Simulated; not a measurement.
Calculated with an electronic-structure code: SrAl₂B₂O₇, relaxation

The command:

```bash
dft run input.yaml --threads 2 --pin off --max-ram 3584MiB --backend cpu --events-out ev --progress --plain --runs-dir out
```

The input file (plane waves):

```yaml
crystal:
  lattice:
    - [2.456382, 4.254572, 0.0]
    - [-2.456382, 4.254572, 0.0]
    - [0.0, -2.836378, 7.993046]
  atoms:
    - { symbol: O, position: [0.5, 0.4999, 0.4999] }
    - { symbol: O, position: [0.3205, 0.9572, 0.7927] }
    - { symbol: O, position: [0.515, 0.3205, 0.7927] }
    - { symbol: O, position: [0.9572, 0.515, 0.7927] }
    - { symbol: O, position: [0.485, 0.0428, 0.2073] }
    - { symbol: O, position: [0.0428, 0.6795, 0.2073] }
    - { symbol: O, position: [0.6795, 0.485, 0.2073] }
    - { symbol: Sr, position: [0.0, 0.0, 0.0] }
    - { symbol: Al, position: [0.5704, 0.5703, 0.7111] }
    - { symbol: Al, position: [0.4296, 0.4297, 0.2889] }
    - { symbol: B, position: [0.7353, 0.7352, 0.2058] }
    - { symbol: B, position: [0.2647, 0.2648, 0.7942] }
  symmetry: { tolerance: 0.0003 }
kpoints:
  mp_grid: { grid: [5, 5, 5], shift: [0, 0, 0] }
magnetization:
  spin_polarized: false
scf:
  occupations: { method: gaussian, width: 0.0794 }
  lower_state_search: "off"
hamiltonian:
  pseudopotentials: { kind: paw }
  xc: pbe
basis:
  ecutwfc: 420
  fft_grid_basis: typed
relax:
  max_steps: 80
  cell: { p_target: 0.0 }
output:
  forces: true
  stress: true
  eigenvalues: true
  bader: false
  populations: true
  elf: true
  write_potential: true
  volumetric_format: npy
  dos:
    e_range: [-12, 8]
    de: 0.05
    projected: { site_lists: { Al: [Al], B: [B], O: [O], Sr: [Sr] } }
  write_density: true
checkpoint:
  read: saved_state
```

Origin of the cell: a database entry, scaled a little.

The saved state is a converged single point of the same cell.

Steps («new basis» is an SCF on plane waves selected anew at the same cell):

```
step  ΔF (meV/atom)  max force component (eV/Å)  P (GPa)  volume (Å³)  SCF iterations   step was
   1            0.0                       2.020     3.21       167.07               6   accepted
   2          -21.1                       1.348     2.33       166.97               7   accepted
   3          -30.9                       0.679     0.54       170.33               7   accepted
   4          -33.4                       0.084    -0.20       171.79               6   accepted
   5          -33.5                       0.030    -0.08       171.71               6   accepted
   6          -33.6                       0.005    -0.15       171.61               6   accepted
   7          -33.7                       0.005     0.02       171.31               5   accepted
   8          -35.0                       0.004     0.18       171.31               7  new basis
   9          -35.0                       0.018    -0.02       171.69               6   accepted
  10          -35.0                       0.006    -0.01       171.68               5   accepted
  11          -35.0                       0.006    -0.01       171.68               6  new basis
```

Step 1, with forces in eV/Å:

```xyz
12
Lattice="2.456 4.255 0.000 -2.456 4.255 0.000 0.000 -2.836 7.993" Properties=species:S:1:pos:R:3:forces:R:3 pbc="T T T" step=1
O     0.000    2.836    3.997    0.000    0.000    0.000
O    -1.564    3.188    6.336   -1.421    0.658    1.199
O     0.478    1.306    6.336    0.141   -1.559    1.199
O     1.086    4.015    6.336    1.280    0.901    1.199
O     1.086    1.658    1.657    1.280   -0.901   -1.199
O    -1.564    2.485    1.657   -1.421   -0.658   -1.199
O     0.478    4.366    1.657    0.141    1.559   -1.199
Sr    0.000    0.000    0.000    0.000    0.000    0.000
Al    0.000    2.836    5.684    0.000    0.000   -2.020
Al    0.000    2.836    2.309    0.000    0.000    2.020
B     0.000    5.673    1.645    0.000    0.000    1.145
B     0.000    0.000    6.348    0.000    0.000   -1.145
```

Step 2, with forces in eV/Å:

```xyz
12
Lattice="2.476 4.288 0.000 -2.476 4.288 0.000 0.000 -2.859 7.865" Properties=species:S:1:pos:R:3:forces:R:3 pbc="T T T" step=2
O     0.000    2.859    3.933    0.000    0.000    0.000
O    -1.572    3.239    6.304   -0.729    0.383    0.216
O     0.457    1.307    6.304    0.033   -0.823    0.216
O     1.116    4.030    6.304    0.696    0.440    0.216
O     1.116    1.687    1.561    0.696   -0.440   -0.216
O    -1.572    2.478    1.561   -0.729   -0.383   -0.216
O     0.457    4.410    1.561    0.033    0.823   -0.216
Sr    0.000    0.000    0.000    0.000    0.000    0.000
Al    0.000    2.859    5.624    0.000    0.000   -1.348
Al    0.000    2.859    2.241    0.000    0.000    1.348
B     0.000    5.717    1.653    0.000    0.000   -0.491
B     0.000    0.000    6.212    0.000    0.000    0.491
```

Step 3, with forces in eV/Å:

```xyz
12
Lattice="2.478 4.292 0.000 -2.478 4.292 0.000 0.000 -2.861 8.009" Properties=species:S:1:pos:R:3:forces:R:3 pbc="T T T" step=3
O     0.000    2.861    4.005    0.000    0.000    0.000
O    -1.577    3.243    6.416   -0.330    0.151    0.133
O     0.458    1.304    6.416    0.034   -0.361    0.133
O     1.119    4.036    6.416    0.296    0.210    0.133
O     1.119    1.686    1.594    0.296   -0.210   -0.133
O    -1.577    2.479    1.594   -0.330   -0.151   -0.133
O     0.458    4.418    1.594    0.034    0.361   -0.133
Sr    0.000    0.000    0.000    0.000    0.000    0.000
Al    0.000    2.861    5.696    0.000    0.000   -0.679
Al    0.000    2.861    2.313    0.000    0.000    0.679
B     0.000    5.722    1.669    0.000    0.000   -0.225
B     0.000    0.000    6.341    0.000    0.000    0.225
```

Step 4, with forces in eV/Å:

```xyz
12
Lattice="2.474 4.285 0.000 -2.474 4.285 0.000 0.000 -2.856 8.104" Properties=species:S:1:pos:R:3:forces:R:3 pbc="T T T" step=4
O     0.000    2.856    4.052    0.000    0.000    0.000
O    -1.578    3.235    6.504   -0.020   -0.012    0.012
O     0.461    1.301    6.504    0.020   -0.011    0.012
O     1.117    4.033    6.504    0.000    0.023    0.012
O     1.117    1.680    1.601    0.000   -0.023   -0.012
O    -1.578    2.477    1.601   -0.020    0.012   -0.012
O     0.461    4.412    1.601    0.020    0.011   -0.012
Sr    0.000    0.000    0.000    0.000    0.000    0.000
Al    0.000    2.856    5.742    0.000    0.000    0.006
Al    0.000    2.856    2.362    0.000    0.000   -0.006
B     0.000    5.713    1.657    0.000    0.000    0.084
B     0.000    0.000    6.447    0.000    0.000   -0.084
```

Step 5, with forces in eV/Å:

```xyz
12
Lattice="2.471 4.281 0.000 -2.471 4.281 0.000 0.000 -2.854 8.116" Properties=species:S:1:pos:R:3:forces:R:3 pbc="T T T" step=5
O     0.000    2.854    4.058    0.000    0.000    0.000
O    -1.578    3.230    6.507   -0.013   -0.027    0.008
O     0.463    1.299    6.507    0.030    0.002    0.008
O     1.115    4.032    6.507   -0.017    0.024    0.008
O     1.115    1.675    1.608   -0.017   -0.024   -0.008
O    -1.578    2.478    1.608   -0.013    0.027   -0.008
O     0.463    4.409    1.608    0.030   -0.002   -0.008
Sr    0.000    0.000    0.000    0.000    0.000    0.000
Al    0.000    2.854    5.747    0.000    0.000    0.005
Al    0.000    2.854    2.369    0.000    0.000   -0.005
B     0.000    5.708    1.669    0.000    0.000    0.003
B     0.000    0.000    6.446    0.000    0.000   -0.003
```

Step 6, with forces in eV/Å:

```xyz
12
Lattice="2.471 4.279 0.000 -2.471 4.279 0.000 0.000 -2.853 8.116" Properties=species:S:1:pos:R:3:forces:R:3 pbc="T T T" step=6
O     0.000    2.853    4.058    0.000    0.000    0.000
O    -1.582    3.224    6.506    0.000   -0.003    0.005
O     0.470    1.297    6.506    0.003    0.002    0.005
O     1.112    4.037    6.506   -0.003    0.001    0.005
O     1.112    1.668    1.611   -0.003   -0.001   -0.005
O    -1.582    2.482    1.611    0.000    0.003   -0.005
O     0.470    4.408    1.611    0.003   -0.002   -0.005
Sr    0.000    0.000    0.000    0.000    0.000    0.000
Al    0.000    2.853    5.747    0.000    0.000   -0.003
Al    0.000    2.853    2.369    0.000    0.000    0.003
B     0.000    5.706    1.671    0.000    0.000    0.002
B     0.000    0.000    6.445    0.000    0.000   -0.002
```

Step 8, with forces in eV/Å:

```xyz
12
Lattice="2.468 4.275 0.000 -2.468 4.275 0.000 0.000 -2.850 8.118" Properties=species:S:1:pos:R:3:forces:R:3 pbc="T T T" step=8
O     0.000    2.850    4.059    0.000    0.000    0.000
O    -1.581    3.219    6.508    0.001   -0.002   -0.002
O     0.472    1.296    6.508    0.001    0.002   -0.002
O     1.110    4.035    6.508   -0.002    0.000   -0.002
O     1.110    1.665    1.610   -0.002    0.000    0.002
O    -1.581    2.482    1.610    0.001    0.002    0.002
O     0.472    4.404    1.610    0.001   -0.002    0.002
Sr    0.000    0.000    0.000    0.000    0.000    0.000
Al    0.000    2.850    5.748    0.000    0.000   -0.004
Al    0.000    2.850    2.370    0.000    0.000    0.004
B     0.000    5.700    1.672    0.000    0.000   -0.003
B     0.000    0.000    6.446    0.000    0.000    0.003
```

Step 9, with forces in eV/Å:

```xyz
12
Lattice="2.468 4.275 0.000 -2.468 4.275 0.000 0.000 -2.850 8.135" Properties=species:S:1:pos:R:3:forces:R:3 pbc="T T T" step=9
O     0.000    2.850    4.068    0.000    0.000    0.000
O    -1.581    3.218    6.519   -0.011    0.008    0.008
O     0.472    1.297    6.519   -0.001   -0.014    0.008
O     1.109    4.035    6.519    0.012    0.006    0.008
O     1.109    1.665    1.616    0.012   -0.006   -0.008
O    -1.581    2.482    1.616   -0.011   -0.008   -0.008
O     0.472    4.403    1.616   -0.001    0.014   -0.008
Sr    0.000    0.000    0.000    0.000    0.000    0.000
Al    0.000    2.850    5.758    0.000    0.000   -0.018
Al    0.000    2.850    2.377    0.000    0.000    0.018
B     0.000    5.700    1.676    0.000    0.000    0.009
B     0.000    0.000    6.459    0.000    0.000   -0.009
```

Step 11, with forces in eV/Å:

```xyz
12
Lattice="2.469 4.276 0.000 -2.469 4.276 0.000 0.000 -2.851 8.132" Properties=species:S:1:pos:R:3:forces:R:3 pbc="T T T" step=11
O     0.000    2.851    4.066    0.000    0.000    0.000
O    -1.581    3.219    6.517    0.003   -0.001   -0.004
O     0.471    1.297    6.517   -0.001    0.003   -0.004
O     1.110    4.036    6.517   -0.002   -0.002   -0.004
O     1.110    1.665    1.615   -0.002    0.002    0.004
O    -1.581    2.482    1.615    0.003    0.001    0.004
O     0.471    4.404    1.615   -0.001   -0.003    0.004
Sr    0.000    0.000    0.000    0.000    0.000    0.000
Al    0.000    2.851    5.756    0.000    0.000    0.003
Al    0.000    2.851    2.376    0.000    0.000   -0.003
B     0.000    5.701    1.676    0.000    0.000   -0.006
B     0.000    0.000    6.456    0.000    0.000    0.006
```

- Free energy lowered by: 35.0 meV/atom
- Volume change: 2.76 %
- Final pressure: -0.01 GPa
- Relaxation steps listed: 11

Caveats: the database entry stands far from equilibrium and may be faulty; the relaxation held the start's symmetry, so the end may be a saddle point.

It ran for 35 s on 2 threads of AMD EPYC 9R45 96-Core Processor (Zen 5) (shared host), peak memory 0.54 GiB, from a saved density.
